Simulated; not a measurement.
Crystal: Ti2AlC.

```xyz
8
Lattice="3.0574 0.0000 0.0000 -1.5287 2.6478 0.0000 0.0000 0.0000 13.6860" Properties=species:S:1:pos:R:3 pbc="T T T"
Ti    0.0000    1.7652    5.6932
Ti    1.5287    0.8826   12.5362
Ti    1.5287    0.8826    7.9928
Ti    0.0000    1.7652    1.1498
Al    1.5287    0.8826    3.4215
Al    0.0000    1.7652   10.2645
C     0.0000    0.0000    6.8430
C     0.0000    0.0000    0.0000
```

The cell comes from a database or a generator and needn't be the stable form of this composition.

```yaml
Program: an electronic-structure code
Task: relaxation of cell and atoms
Functional: PBEsol
Potentials_or_basis: built-in PAW
Cutoff: "420 eV (not typed: the program's choice for these potentials)"
k_mesh: 10 × 10 × 2
Occupations: fermi-dirac, width 0.05 eV
Spin: no spin polarisation
```

At the start: volume 13.85 Å³/atom.

**Question.** How do energy, volume and symmetry change on relaxing?

**Answer.** It ends after 6 steps and the volume is 13.62 Å³/atom (-1.7 %); space group P6_3/mmc (No. 194, to 0.05 Å).

Step by step:
| step | energy change (eV) | largest force (eV/Å) | volume (Å³) |
| --- | --- | --- | --- |
| 1 | 0.0000 | 0.3511 | 110.80 |
| 2 | -0.0258 | 0.0958 | 108.63 |
| 3 | -0.0269 | 0.0282 | 109.01 |
| 4 | -0.0270 | 0.0027 | 108.95 |
| 5 | -0.0270 | 0.0000 | 108.95 |
| 6 | -0.0258 | 0.0001 | 108.95 |

Final structure:
```
Ti Al C
1.0
     3.03709    0.00000    0.00000
    -1.51854    2.63019    0.00000
     0.00000    0.00000   13.63911
Ti Al C
4 2 2
Direct
  0.33333 0.66667 0.41665
  0.66667 0.33333 0.91665
  0.66667 0.33333 0.58335
  0.33333 0.66667 0.08335
  0.66667 0.33333 0.25000
  0.33333 0.66667 0.75000
  0.00000 0.00000 0.50000
  0.00000 0.00000 0.00000
```

Caveat: the plane-wave basis is chosen anew once the cell has moved, so the energies of steps on either side of that aren't comparable; the PAW data sets come from PBE, with cores solved anew for the run's functional, which leaves a small shift of forces and pressure.

Timing: the PBEsol cell relaxation behind this (8 atoms in its input) took 12 s of wall time on 4 threads of Arm Neoverse V2, with a peak memory of 0.52 GiB. The command was `dft run input.yaml --threads 4 --pin off --max-ram 11264MiB --backend cpu --events-out ev --progress --plain --runs-dir out`. The host was shared, and the program was a development build.
